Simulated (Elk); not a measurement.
A run of Elk 11.2.3 (patched build):

elk.in

```
tasks
  0
  21

xctype
  22

rgkmax
  8.0

gmaxvr
  14.0

lmaxapw
  10

lmaxo
  10

nrmtscf
  1.5

nempty
  8

epspot
  1e-06

epsengy
  1e-05

maxscl
  120

stype
  3

swidth
  0.001837466

tforce
  .true.

plot1d
  8 80
  0.0 0.0 0.0
  0.5 0.0 0.0
  0.3333333333 0.3333333333 0.0
  0.0 0.0 0.0
  0.0 0.0 0.5
  0.5 0.0 0.5
  0.3333333333 0.3333333333 0.5
  0.0 0.0 0.5

sppath
  './'

avec
  7.72840856038 0.00000000000 0.00000000000
  -3.86420428009 6.69299814415 0.00000000000
  0.00000000000 0.00000000000 7.15859814435

atoms
  2
  'Pb.in'
  1
  0.0000000000 0.0000000000 0.0000000000   0.000 0.000 0.000
  'S.in'
  1
  0.6666666667 0.3333333333 0.5000000000   0.000 0.000 0.000

ngridk
  8 8 7
```

The input Pb.in:

```
 'Pb'                                       : spsymb
 'lead'                                     : spname
  -82.0000                                  : spzn
   377702.4943                              : spmass
  0.220863E-06    2.8000    53.2955    700    : rminsp, rmt, rmaxsp, nrmt
  24                                        : nstsp
   1   0   1   2.00000  T                   : nsp, lsp, ksp, occsp, spcore
   2   0   1   2.00000  T
   2   1   1   2.00000  T
   2   1   2   4.00000  T
   3   0   1   2.00000  T
   3   1   1   2.00000  T
   3   1   2   4.00000  T
   3   2   2   4.00000  T
   3   2   3   6.00000  T
   4   0   1   2.00000  T
   4   1   1   2.00000  T
   4   1   2   4.00000  T
   4   2   2   4.00000  T
   4   2   3   6.00000  T
   4   3   3   6.00000  T
   4   3   4   8.00000  T
   5   0   1   2.00000  T
   5   1   1   2.00000  T
   5   1   2   4.00000  T
   5   2   2   4.00000  F
   5   2   3   6.00000  F
   6   0   1   2.00000  F
   6   1   1   1.00000  F
   6   1   2   1.00000  F
   1                                        : apword
    0.1500   0  F                           : apwe0, apwdm, apwve
   0                                        : nlx
   5                                        : nlorb
   0   2                                    : lorbl, lorbord
    0.1500   0  F                           : lorbe0, lorbdm, lorbve
    0.1500   1  F
   1   2                                    : lorbl, lorbord
    0.1500   0  F                           : lorbe0, lorbdm, lorbve
    0.1500   1  F
   2   2                                    : lorbl, lorbord
    0.1500   0  F                           : lorbe0, lorbdm, lorbve
    0.1500   1  F
   2   2                                    : lorbl, lorbord
    0.1500   0  F                           : lorbe0, lorbdm, lorbve
   -0.7322   0  T
   0   2                                    : lorbl, lorbord
    0.1500   0  F                           : lorbe0, lorbdm, lorbve
   -0.4439   0  T
```

S.in

```
 'S'                                        : spsymb
 'sulphur'                                  : spname
  -16.0000                                  : spzn
   58450.91931                              : spmass
  0.500000E-06    2.2000    35.5775    400    : rminsp, rmt, rmaxsp, nrmt
   7                                        : nstsp
   1   0   1   2.00000  T                   : nsp, lsp, ksp, occsp, spcore
   2   0   1   2.00000  T
   2   1   1   2.00000  T
   2   1   2   4.00000  T
   3   0   1   2.00000  F
   3   1   1   2.00000  F
   3   1   2   2.00000  F
   1                                        : apword
    0.1500   0  F                           : apwe0, apwdm, apwve
   0                                        : nlx
  4    : nlorb
   0   2                                    : lorbl, lorbord
    0.1500   0  F                           : lorbe0, lorbdm, lorbve
    0.1500   1  F
   1   2                                    : lorbl, lorbord
    0.1500   0  F                           : lorbe0, lorbdm, lorbve
    0.1500   1  F
   0   2                                    : lorbl, lorbord
    0.1500   0  F                           : lorbe0, lorbdm, lorbve
   -0.6346   0  T
   2   2
    0.3000   0  F
    0.3000   1  F
```

Potentials or basis: APW+lo.

Run with:

```bash
$ OMP_NUM_THREADS=2 elk
```

Hardware: 2 threads of Arm Neoverse V2 (shared host).

How long does it take, and how much memory?

Wall time 37 s on 2 threads of Arm Neoverse V2 (shared host), peak memory 0.15 GiB. Counts: scf iterations 18, k points 60, basis 229.
